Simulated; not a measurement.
## Charge transition levels of the Pt on the Se site in PtSe₂, term by term

All numbers below come from an electronic-structure code, DFT PBE, scalar-relativistic, plane waves, PAW. Run with 420 eV cutoff, 2×2×2 k-mesh, shifted by half a step, Gaussian smearing of 0.01 eV, collinear spin in charge +1, -1 alone.

Host crystal, relaxed:

```
Pt Se
1.0
     3.75156    0.00000    0.00000
    -1.87578    3.24895    0.00000
     0.00000    0.00000    6.50133
Pt Se
1 2
Direct
  0.00000 0.00000 0.00000
  0.66667 0.33333 0.79903
  0.33333 0.66667 0.20097
```

The Pt on the Se site was set at (0.667, 0.333, 0.799) of the host cell, in a supercell of 27 sites (713 Å³), relaxed at fixed cell in each charge q, from a start with the atoms near it displaced at random. The host's Kohn–Sham gap is 0.82 eV and its static dielectric constant 13.5 (mean). For each charge: the supercell's free energy over the neutral one with q electrons exchanged at the valence band top, F(q) − F(0) + qE_v; the image-charge term; and the term that aligns the potential far from the defect with the host's.

Spin-orbit coupling is left out, which matters for the bands and energies of heavy elements.

| q | F(q) − F(0) + qE_v (eV) | image charge (eV) | alignment (eV) |
| --- | --- | --- | --- |
| +1 | -0.033 | 0.195 | 0.015 |
| 0 | 0.000 | 0.000 | 0.000 |
| -1 | 1.183 | 0.195 | -0.189 |

Problem. Add the terms and find the levels between neighbouring charges, ε(q/q′) = [A(q′) − A(q)]/(q − q′), with and without the two corrections.

Solution. A(q): 0.177 eV for +1, 0.000 eV for 0, 1.189 eV for -1.
```
 level corrected (eV over E_v) uncorrected (eV)
(+1/0)                    -0.18              0.03
(0/-1)                     1.19              1.18
```

As a check, a point charge in a simple cubic cell of this volume has q²αe²/(2εL) = 0.169 q² eV (e² = 14.40 eV Å, α = 2.837, L = 8.93 Å); the shape of the real cell and the anisotropy of ε can change it somewhat. The term grows as q², so it pushes donor levels down and acceptor levels up. The program doubts the alignment for q = -1, so levels beside it are uncertain by about that term.

Problem. Which of these charges is lowest with the Fermi level at the valence band top, at mid-gap and at the conduction band bottom?

Solution. The line A(q) + qE_F that lies lowest gives the charge: 0 at E_F = 0.00 eV, 0 at E_F = 0.41 eV, 0 at E_F = 0.82 eV. (+1/0) and (0/-1) fall outside this Kohn–Sham gap, so the change of charge isn't reached within it; the real gap is usually wider and may hold a localised level, while a level that comes from a carrier in the host's bands only marks the band edge and moves with it. In charge +1, -1 the cell has partly filled levels, from a carrier spread over the host's bands, a defect level that the small cell broadens into a band, or a degenerate defect level, so the levels beside it are doubtful. In charge +1 the extra carrier may sit in the host's bands, sampled away from their edge; a term of -0.18 eV would put the level beside it at that edge (it also undoes corrections that don't apply to a spread carrier) and isn't included above. In charge -1 the extra carrier may sit in the host's bands, sampled away from their edge; a term of -0.37 eV would put the level beside it at that edge (it also undoes corrections that don't apply to a spread carrier) and isn't included above. Charges beyond those computed could lie lower near the band edges.

Problem. The neutral defect forms at 1.87 eV with atoms taken from and returned to the elements. What are the formation energies at those three Fermi levels, and what share of sites would hold the defect at 1200 K with E_F at mid-gap, if the host still stood at that temperature?

Solution. E_f = E_f(0) + A(q) + qE_F = 1.87, 1.87, 1.87 eV. In the dilute limit the share is exp(−E_f/k_BT) = exp(−1.865/0.1034) = 1.5×10⁻⁸, leaving out degeneracy and vibrational entropy. Both elements stand at their elemental potentials, a limit that the host or competing compounds often put out of reach. The small cell and the narrow Kohn–Sham gap leave errors of tenths of an eV or more, which change the share by orders of magnitude.

Run times: 6 of the runs behind this took 4.2 s to 6.8 min of wall time each (median 82 s), on 1 to 4 threads of Arm Neoverse V2 (where recorded). For example: PBE single point, 9.4 s on 4 threads; PBE relaxation (3 runs), 2.6 to 6.8 min each on 4 threads. Launch command of the longest: `dft run input.yaml --threads 4 --pin off --max-ram 10240MiB --backend cpu --events-out ev --progress --plain --runs-dir out`. The times give a sense of scale, and aren't a controlled comparison. Some machines were shared, so the times are rough. The program was a development build.
